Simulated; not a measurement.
## GdZnSi: what a change of basis.ecutrho_ratio, scf.max_iter does

All numbers are calculated (PBE, collinear spin, no spin-orbit coupling; PAW set soft_2, 420 eV, k-mesh 9×9×8), not measured. These are the settings of the reference run.

Cell:

```yaml
crystal:
  lattice:
    - [4.13189, 0.00000, 0.00000]
    - [-2.06594, 3.57832, 0.00000]
    - [0.00000, 0.00000, 4.10577]
  atoms:
    - { symbol: Gd, position: [0.66667, 0.33333, 0.00000] }
    - { symbol: Si, position: [0.00000, 0.00000, 0.50000] }
    - { symbol: Zn, position: [0.33333, 0.66667, 0.50000] }
```

The reference run of this cell is solved again as a single point with these keys changed:

| key | reference run | changed run |
| --- | --- | --- |
| basis.ecutrho_ratio | not typed | 0 |
| scf.max_iter | not typed | 100 |

Q: Does this change matter?

A: It is refused before the calculation starts. Message: Error: invalid value for `basis.ecutrho_ratio`: must be in [1, 1024]; got 0
